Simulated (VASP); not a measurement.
# ScAl (Pm-3m) in VASP: further runs

Aim: see how the results for ScAl move with the level of theory and the settings. Levels: RPBE, revPBE, BLYP, AM05, PW91. Tasks: relaxation of cell and atoms.

Program: VASP 6.6.1. These are calculated values, not measurements. Logs are shortened: lines on timing, memory, paths and dates and some standing lists are left out, and cuts for length are marked.

### Step 1. Starting point

Symmetry: Pm-3m, No. 221, cubic system. Conventional cell: a = 3.370 Å, b = 3.370 Å, c = 3.370 Å, α = 90.00°, β = 90.00°, γ = 90.00°. Sc (site symmetry m-3m) is surrounded by 8 Al at 2.92 Å. Around Al (site symmetry m-3m) lie 8 Sc at 2.92 Å.

The cell comes from a database or a generator and needn't be the stable form of this composition.

### Step 2. Relaxation of cell and atoms, RPBE

INCAR

```
SYSTEM = ScAl
PREC = Accurate
ENCUT = 600
EDIFF = 1E-7
ISMEAR = -1
SIGMA = 0.05
LREAL = .FALSE.
LASPH = .TRUE.
NELM = 60
ALGO = Normal
ISIF = 3
LWAVE = .FALSE.
LCHARG = .FALSE.
GGA = RP
IBRION = 2
NSW = 60
EDIFFG = -0.02
```

KPOINTS

```
regular mesh
0
G
  8 8 8
  0 0 0
```

POSCAR

```
ScAl
1.0
    3.3703489700      0.0000000000      0.0000000000
    0.0000000000      3.3703489700      0.0000000000
    0.0000000000      0.0000000000      3.3703489700
Sc Al
1 1
Direct
    0.5000000000      0.5000000000      0.5000000000
    0.0000000000      0.0000000000      0.0000000000
```

Potentials or basis: VASP PAW PBE potentials, release 64 (Sc_sv, Al).

Run with:

```console
> cat potpaw_PBE.64/Sc_sv/POTCAR potpaw_PBE.64/Al/POTCAR > POTCAR
> mpirun -np 1 vasp_std > vasp.out
```

OUTCAR:

```text
SYSTEM = ScAl
   PREC = Accurate
   ENCUT = 600
   EDIFF = 1E-7
   ISMEAR = -1
   LREAL = .FALSE.
   LASPH = .TRUE.
   NELM = 60
   ISIF = 3
   GGA = RP
   IBRION = 2
   NSW = 60
   EDIFFG = -0.02

 ion  position               nearest neighbor table
   1  0.500  0.500  0.500-   2 2.92   2 2.92   2 2.92   2 2.92   2 2.92   2 2.92   2 2.92   2 2.92

   2  0.000  0.000  0.000-   1 2.92   1 2.92   1 2.92   1 2.92   1 2.92   1 2.92   1 2.92   1 2.92

  LATTYP: Found a simple cubic cell.
 ALAT       =     3.3703489700

  Lattice vectors:

 A1 = (   3.3703489700,   0.0000000000,   0.0000000000)
 A2 = (   0.0000000000,   3.3703489700,   0.0000000000)
 A3 = (   0.0000000000,   0.0000000000,   3.3703489700)

Analysis of symmetry for initial positions (statically):
=====================================================================
 Subroutine PRICEL returns:
 Original cell was already a primitive cell.

 Routine SETGRP: Setting up the symmetry group for a
 simple cubic supercell.

 Subroutine GETGRP returns: Found 48 space group operations
 (whereof 48 operations were pure point group operations)
 out of a pool of 48 trial point group operations.

The static configuration has the point symmetry O_h .

Analysis of symmetry for dynamics (positions and initial velocities):
=====================================================================
 Subroutine PRICEL returns:
 Original cell was already a primitive cell.

 Routine SETGRP: Setting up the symmetry group for a
 simple cubic supercell.

 Subroutine GETGRP returns: Found 48 space group operations
 (whereof 48 operations were pure point group operations)
 out of a pool of 48 trial point group operations.

The dynamic configuration has the point symmetry O_h .

 Subroutine INISYM returns: Found 48 space group operations
 (whereof 48 operations are pure point group operations),
 and found     1 'primitive' translations

----------------------------------------------------------------------------------------

                                     Primitive cell

  volume of cell :      38.2846

  direct lattice vectors                    reciprocal lattice vectors
     3.370348970  0.000000000  0.000000000     0.296705181  0.000000000  0.000000000
     0.000000000  3.370348970  0.000000000     0.000000000  0.296705181  0.000000000
     0.000000000  0.000000000  3.370348970     0.000000000  0.000000000  0.296705181

  length of vectors
     3.370348970  3.370348970  3.370348970     0.296705181  0.296705181  0.296705181

  position of ions in fractional coordinates (direct lattice)
     0.500000000  0.500000000  0.500000000
     0.000000000  0.000000000  0.000000000

  ion indices of the primitive-cell ions
   primitive index   ion index
                 1           1
                 2           2

----------------------------------------------------------------------------------------

 KPOINTS: regular mesh

Automatic generation of k-mesh.
 Grid dimensions read from file:
 generate k-points for:    8    8    8

 Generating k-lattice:

  Cartesian coordinates                     Fractional coordinates (reciprocal lattice)
     0.037088148  0.000000000  0.000000000     0.125000000  0.000000000  0.000000000
     0.000000000  0.037088148  0.000000000     0.000000000  0.125000000  0.000000000
     0.000000000  0.000000000  0.037088148     0.000000000  0.000000000  0.125000000

  Length of vectors
     0.037088148  0.037088148  0.037088148

  Shift w.r.t. Gamma in fractional coordinates (k-lattice)
     0.000000000  0.000000000  0.000000000

 Subroutine IBZKPT returns following result:
 ===========================================

 Found     35 irreducible k-points:

 Following reciprocal coordinates:
            Coordinates               Weight
  0.000000  0.000000  0.000000      1.000000
  0.125000  0.000000  0.000000      6.000000
  0.250000  0.000000  0.000000      6.000000
  0.375000  0.000000  0.000000      6.000000
  0.500000  0.000000  0.000000      3.000000
  0.125000  0.125000  0.000000     12.000000
[... 16 lines left out ...]
  0.375000  0.375000  0.125000     24.000000
  0.500000  0.375000  0.125000     24.000000
 [... further k-points ...]
   k-points           NKPTS =     35   k-points in BZ     NKDIM =     35   number of bands    NBANDS=     11
   number of dos      NEDOS =    301   number of ions     NIONS =      2
   total plane-waves  NPLWV =  21952
   dimension x,y,z NGX =    28 NGY =   28 NGZ =   28
   dimension x,y,z NGXF=    56 NGYF=   56 NGZF=   56
   ions per type =               1   1
   NGX,Y,Z   is equivalent  to a cutoff of  13.81, 13.81, 13.81 a.u.
   NGXF,Y,Z  is equivalent  to a cutoff of  27.62, 27.62, 27.62 a.u.
 SYSTEM =  ScAl
   PREC   = accura    normal or accurate (medium, high low for compatibility)
   ISTART =      0    job   : 0-new  1-cont  2-samecut
   ICHARG =      2    charge: 1-file 2-atom 10-const
   ISPIN  =      1    spin polarized calculation?
   LNONCOLLINEAR =      F non collinear calculations
   LSORBIT =      F    spin-orbit coupling
   LASPH  =      T    aspherical Exc in radial PAW
   ENCUT  =  600.0 eV  44.10 Ry    6.64 a.u.   6.73  6.73  6.73*2*pi/ulx,y,z
   NELM   =     60;   NELMIN=  2; NELMDL= -5     # of ELM steps
   EDIFF  = 0.1E-06   stopping-criterion for ELM
   LREAL  =      F    real-space projection
   EDIFFG = -.2E-01   stopping-criterion for IOM
   NSW    =     60    number of steps for IOM
   IBRION =      2    ionic relax: 0-MD 1-quasi-New 2-CG
   NFREE  =      1    steps in history (QN), initial steepest desc. (CG)
   ISIF   =      3    stress and relaxation
   ISYM   =      2    0-nonsym 1-usesym 2-fastsym
   POTIM  = 0.5000    time-step for ionic-motion
   TEBEG  =    0.0;   TEEND  =   0.0 temperature during run
   PSTRESS=    0.0 pullay stress
   NELECT =      14.0000    total number of electrons
   NUPDOWN=      -1.0000    fix difference up-down
   EMIN   =  10.00;   EMAX   =-10.00  energy-range for DOS
   EFERMI =   0.00;   METHOD = LEGACY
   ISMEAR =    -1;   SIGMA  =   0.05  broadening in eV -4-tet -1-fermi 0-gaus
   EFERMI_NEDOS =   21; number of points for ismear=-14 and -15
   IALGO  =     38    algorithm
   IMIX   =      4    mixing-type and parameters
     AMIX     =   0.40;   BMIX     =  1.00
     AMIX_MAG =   1.60;   BMIX_MAG =  1.00
  volume/ion in A,a.u.               =      19.14       129.18
  Fermi-wavevector in a.u.,A,eV,Ry     =   1.170692  2.212287 18.647052  1.370520
  Thomas-Fermi vector in A             =   2.307147
   LORBIT       =      0    0 simple, 1 ext, 2 COOP (PROOUT), +10 PAW based schemes
   GGA     = RP    functional components
   LHFCALC =     F    Hartree Fock is set to
   AEXX    =    0.0000 exact exchange contribution
   IVDW    =     0    specifies the selected vdW correction
   LEPSILON=     F    determine dielectric tensor
   LRPA    =     F    only Hartree local field effects (RPA)
 conjugate gradient relaxation of ions
 non-spin polarized calculation
  energy-cutoff  :      600.00
  volume of cell :       38.28
 maximum number of plane-waves:      1328
 NGX is ok and might be reduce to    28
   NGX = 13   NGY = 13   NGZ = 13

--------------------------------------- Ionic step        1  -------------------------------------------

 number of electron      14.0000002 magnetization

 Free energy of the ion-electron system (eV)
  ---------------------------------------------------
  ext. energy  EPLUGINS =         0.00000000
  ---------------------------------------------------
  free energy    TOTEN  =       -10.29483500 eV

  energy without entropy =      -10.28573898  energy(sigma->0) =      -10.29028699

------------------------ aborting loop because EDIFF is reached ----------------------------------------

  FORCE on cell =-STRESS in cart. coord.  units (eV):
  Direction    XX          YY          ZZ          XY          YZ          ZX
  --------------------------------------------------------------------------------------
  -------------------------------------------------------------------------------------
  Total        0.6718509      0.6718509      0.6718509     -0.0000000      0.0000000     -0.0000000
  in kB       28.1163468     28.1163468     28.1163468     -0.0000000      0.0000000     -0.0000000
  external PRESSURE =      28.1163468 kB  Pullay stress =       0.0000000 kB

 VOLUME and BASIS-vectors are now :
 -----------------------------------------------------------------------------
  energy-cutoff  :      600.00
  volume of cell :       38.28
      direct lattice vectors                 reciprocal lattice vectors
     3.370348970  0.000000000  0.000000000     0.296705181  0.000000000  0.000000000
     0.000000000  3.370348970  0.000000000     0.000000000  0.296705181  0.000000000
     0.000000000  0.000000000  3.370348970     0.000000000  0.000000000  0.296705181
[... 37 lines left out ...]
 POSITION                                       TOTAL-FORCE (eV/Angst)
 -----------------------------------------------------------------------------------
      1.71248      1.71248      1.71248        -0.000000      0.000000      0.000000
      0.00000      0.00000      0.00000         0.000000     -0.000000      0.000000
 -----------------------------------------------------------------------------------
    total drift:                                0.000000      0.000000      0.000000

  FREE ENERGIE OF THE ION-ELECTRON SYSTEM (eV)
  ---------------------------------------------------
  free  energy   TOTEN  =       -10.3053905485 eV

  energy  without entropy=      -10.2952924832  energy(sigma->0) =      -10.30034152

--------------------------------------- Ionic step        3  -------------------------------------------

 number of electron      13.9999997 magnetization

 Free energy of the ion-electron system (eV)
  ---------------------------------------------------
  ext. energy  EPLUGINS =         0.00000000
  ---------------------------------------------------
  free energy    TOTEN  =       -10.30673685 eV

  energy without entropy =      -10.29689567  energy(sigma->0) =      -10.30181626

 E-fermi :   5.9110     XC(G=0): -10.0754

 val. band max:        5.9091698365   @ k =   0.5000   0.1250   0.1250
 cond. band min:       5.9298205735   @ k =   0.5000   0.3750   0.1250
 fundamental gap:      0.0206507369
 Fermi energy:         5.9109678430

 k-point     1 :       0.0000    0.0000    0.0000
  band No.  band energies     occupation
      1     -43.7942      2.00000
      2     -22.3117      2.00000
      3     -22.3117      2.00000
      4     -22.3117      2.00000
      5      -2.4499      2.00000
      6       5.2897      1.99999
      7       5.2897      1.99999
      8       8.5225      0.00000
      9       8.5225      0.00000
     10       8.5225      0.00000
     11       9.4739      0.00000

 k-point     2 :       0.1250    0.0000    0.0000
  band No.  band energies     occupation
      1     -43.7924      2.00000
      2     -22.3344      2.00000
      3     -22.3096      2.00000
      4     -22.3096      2.00000
      5      -2.2347      2.00000
      6       5.0255      2.00000
      7       5.3982      1.99993
      8       7.9585      0.00000
      9       7.9585      0.00000
     10       8.5529      0.00000
     11       8.9716      0.00000
[... 295 lines left out ...]
 k-point    24 :       0.5000    0.3750    0.1250
  band No.  band energies     occupation
      1     -43.7703      2.00000
      2     -22.4433      2.00000
      3     -22.4192      2.00000
      4     -22.3071      2.00000
      5       1.1970      2.00000
      6       3.3099      2.00000
      7       4.2965      2.00000
      8       5.9298      0.81367
      9       7.3974      0.00000
     10       7.5349      0.00000
     11       9.4742      0.00000

 [... further k-points ...]

------------------------ aborting loop because EDIFF is reached ----------------------------------------

  FORCE on cell =-STRESS in cart. coord.  units (eV):
  Direction    XX          YY          ZZ          XY          YZ          ZX
  --------------------------------------------------------------------------------------
  -------------------------------------------------------------------------------------
  Total        0.0016625      0.0016625      0.0016625      0.0000000      0.0000000     -0.0000000
  in kB        0.0671217      0.0671217      0.0671217      0.0000000      0.0000000     -0.0000000
  external PRESSURE =       0.0671217 kB  Pullay stress =       0.0000000 kB

 VOLUME and BASIS-vectors are now :
 -----------------------------------------------------------------------------
  energy-cutoff  :      600.00
  volume of cell :       39.68
      direct lattice vectors                 reciprocal lattice vectors
     3.410905963  0.000000000 -0.000000000     0.293177241  0.000000000 -0.000000000
    -0.000000000  3.410905963  0.000000000    -0.000000000  0.293177241 -0.000000000
     0.000000000  0.000000000  3.410905963     0.000000000  0.000000000  0.293177241

 POSITION                                       TOTAL-FORCE (eV/Angst)
 -----------------------------------------------------------------------------------
      1.70545      1.70545      1.70545        -0.000000      0.000000      0.000000
      0.00000      0.00000      0.00000         0.000000     -0.000000      0.000000
 -----------------------------------------------------------------------------------
    total drift:                                0.000000      0.000000      0.000000

  FREE ENERGIE OF THE ION-ELECTRON SYSTEM (eV)
  ---------------------------------------------------
  free  energy   TOTEN  =       -10.3067368495 eV

  energy  without entropy=      -10.2968956697  energy(sigma->0) =      -10.30181626

 reached required accuracy - stopping structural energy minimisation
```

Run time: 31 s. Hardware: 1 thread of Intel Xeon Platinum 8488C (Sapphire Rapids), shared host; peak memory 0.17 GiB.

Results:

| Quantity | Value |
| --- | --- |
| Free energy | -10.3067 eV |
| Relaxed volume | 19.84 Å³/atom |
| Relaxed cell | a = 3.411 Å, b = 3.411 Å, c = 3.411 Å, α = 90.00°, β = 90.00°, γ = 90.00° |
| Space group after relaxing (to 0.05 Å) | Pm-3m (No. 221) |
| Energy gained by relaxing | 6.0 meV/atom |
| Ionic steps | 3 |
| Pressure after relaxing | 0.0 GPa |
| Band gap on the k mesh | none (metal or under the smearing width) |

The path:
```
step  energy change (eV)  largest force (eV/Å)  pressure (GPa)  volume (Å³)
   1              0.0000                0.0000            2.81        38.28
   2             -0.0106                0.0000           -0.87        40.18
   3             -0.0119                0.0000            0.01        39.68
```

Final structure:
```cif
data_structure
_symmetry_space_group_name_H-M 'P 1'
_symmetry_Int_Tables_number 1
_cell_length_a 3.4109
_cell_length_b 3.4109
_cell_length_c 3.4109
_cell_angle_alpha 90.000
_cell_angle_beta 90.000
_cell_angle_gamma 90.000
_cell_volume 39.68
loop_
_atom_site_label
_atom_site_type_symbol
_atom_site_fract_x
_atom_site_fract_y
_atom_site_fract_z
_atom_site_occupancy
Sc1 Sc 0.50000 0.50000 0.50000 1
Al1 Al 0.00000 0.00000 0.00000 1
```

Levels at points of the mesh, in eV from the Fermi level:
| k point | band 5 | band 6 | band 7 | band 8 | band 9 | band 10 |
| --- | --- | --- | --- | --- | --- | --- |
| (0.00, 0.00, 0.00) | -8.36 | -0.62 | -0.62 | 2.61 | 2.61 | 2.61 |
| (0.50, 0.00, 0.00) | -5.68 | -4.50 | 0.28 | 0.76 | 0.76 | 2.83 |
| (0.50, 0.50, 0.00) | -4.65 | -1.91 | -1.91 | -0.82 | 1.50 | 1.50 |
| (0.50, 0.50, 0.50) | -2.48 | -2.48 | -2.48 | -0.60 | 2.76 | 2.76 |

Caveat: the PAW data sets were made with another functional, which shifts forces and pressure a little.

### Step 3. Relaxation of cell and atoms, revPBE

Changes to INCAR since step 2:

```diff
@@ -13,3 +13,3 @@
 LCHARG = .FALSE.
-GGA = RP
+GGA = RE
 IBRION = 2
```

KPOINTS is that of step 2.

POSCAR is that of step 2.

Potentials or basis: VASP PAW PBE potentials, release 64 (Sc_sv, Al).

Run with:

```console
> cat potpaw_PBE.64/Sc_sv/POTCAR potpaw_PBE.64/Al/POTCAR > POTCAR
> mpirun -np 1 vasp_std > vasp.out
```

Wall time 33 s (1 thread of Intel Xeon Platinum 8488C (Sapphire Rapids), shared host); peak memory 0.16 GiB.

Results (log left out):

```yaml
Free_energy: -10.4190 eV
Relaxed_volume: 19.71 Å³/atom
Relaxed_cell: a = 3.403 Å, b = 3.403 Å, c = 3.403 Å, α = 90.00°, β = 90.00°, γ = 90.00°
Space_group_after_relaxing_to_0.05_Å: Pm-3m (No. 221)
Energy_gained_by_relaxing: 3.9 meV/atom
Ionic_steps: 3
Pressure_after_relaxing: 0.0 GPa
Band_gap_on_the_k_mesh: none (metal or under the smearing width)
```

Step by step:
| step | energy change (eV) | largest force (eV/Å) | pressure (GPa) | volume (Å³) |
| --- | --- | --- | --- | --- |
| 1 | 0.0000 | 0.0000 | 2.28 | 38.28 |
| 2 | -0.0069 | 0.0000 | -0.73 | 39.81 |
| 3 | -0.0078 | 0.0000 | 0.01 | 39.41 |

Final structure:
```cif
data_structure
_symmetry_space_group_name_H-M 'P 1'
_symmetry_Int_Tables_number 1
_cell_length_a 3.4031
_cell_length_b 3.4031
_cell_length_c 3.4031
_cell_angle_alpha 90.000
_cell_angle_beta 90.000
_cell_angle_gamma 90.000
_cell_volume 39.41
loop_
_atom_site_label
_atom_site_type_symbol
_atom_site_fract_x
_atom_site_fract_y
_atom_site_fract_z
_atom_site_occupancy
Sc1 Sc 0.50000 0.50000 0.50000 1
Al1 Al 0.00000 0.00000 0.00000 1
```

Levels at points of the mesh, in eV from the Fermi level:
```
           k point  band 4  band 5  band 6  band 7  band 8  band 9  band 10  band 11
(0.00, 0.00, 0.00)  -28.18   -8.38   -0.63   -0.63    2.63    2.63     2.63     3.59
(0.50, 0.00, 0.00)  -28.17   -5.68   -4.51    0.28    0.76    0.76     2.85     3.66
(0.50, 0.50, 0.00)  -28.15   -4.67   -1.90   -1.90   -0.82    1.50     1.50     3.55
(0.50, 0.50, 0.50)  -28.30   -2.50   -2.50   -2.50   -0.57    2.78     2.78     2.78
```

Caveat: the PAW data sets were made with another functional, which shifts forces and pressure a little.

### Step 4. Relaxation of cell and atoms, BLYP

Changes to INCAR since step 3:

```diff
@@ -13,3 +13,7 @@
 LCHARG = .FALSE.
-GGA = RE
+GGA = B5
+ALDAX = 1.0
+AGGAX = 1.0
+AGGAC = 1.0
+ALDAC = 0.0
 IBRION = 2
```

KPOINTS is that of step 3.

POSCAR is that of step 3.

Run with:

```console
> cat potpaw_PBE.64/Sc_sv/POTCAR potpaw_PBE.64/Al/POTCAR > POTCAR
> mpirun -np 1 vasp_std > vasp.out
```

Wall time 47 s (1 thread of Intel Xeon Platinum 8488C (Sapphire Rapids), shared host); peak memory 0.17 GiB.

The run converged. Its results:

```
Free energy                            : -8.9566 eV
Relaxed volume                         : 19.91 Å³/atom
Relaxed cell                           : a = 3.415 Å, b = 3.415 Å, c = 3.415 Å, α = 90.00°, β = 90.00°, γ = 90.00°
Space group after relaxing (to 0.05 Å) : Pm-3m (No. 221)
Energy gained by relaxing              : 6.8 meV/atom
Ionic steps                            : 3
Pressure after relaxing                : 0.0 GPa
Band gap on the k mesh                 : none (metal or under the smearing width)
```

The path:
```csv
step,energy change (eV),largest force (eV/Å),pressure (GPa),volume (Å³)
1,0.0000,0.0000,2.91,38.28
2,-0.0127,0.0000,-0.69,40.25
3,-0.0136,0.0000,-0.01,39.83
```

Final structure:
```xyz
2
Lattice="3.4150 0.0000 0.0000 0.0000 3.4150 0.0000 0.0000 0.0000 3.4150" Properties=species:S:1:pos:R:3 pbc="T T T"
Sc    1.7075    1.7075    1.7075
Al    0.0000    0.0000    0.0000
```

Levels at points of the mesh, in eV from the Fermi level:
```tsv
k point	band 3	band 4	band 5	band 6	band 7	band 8	band 9	band 10	band 11
(0.00, 0.00, 0.00)	-28.22	-28.22	-8.28	-0.61	-0.61	2.44	2.44	2.44	3.55
(0.50, 0.00, 0.00)	-28.20	-28.20	-5.67	-4.36	0.24	0.66	0.66	2.65	3.43
(0.50, 0.50, 0.00)	-28.35	-28.19	-4.71	-1.78	-1.78	-0.74	1.39	1.39	3.31
(0.50, 0.50, 0.50)	-28.33	-28.33	-2.46	-2.46	-2.46	-0.86	3.00	3.00	3.00
```

Caveat: the PAW data sets were made with another functional, which shifts forces and pressure a little.

[end of part 1 of 2]
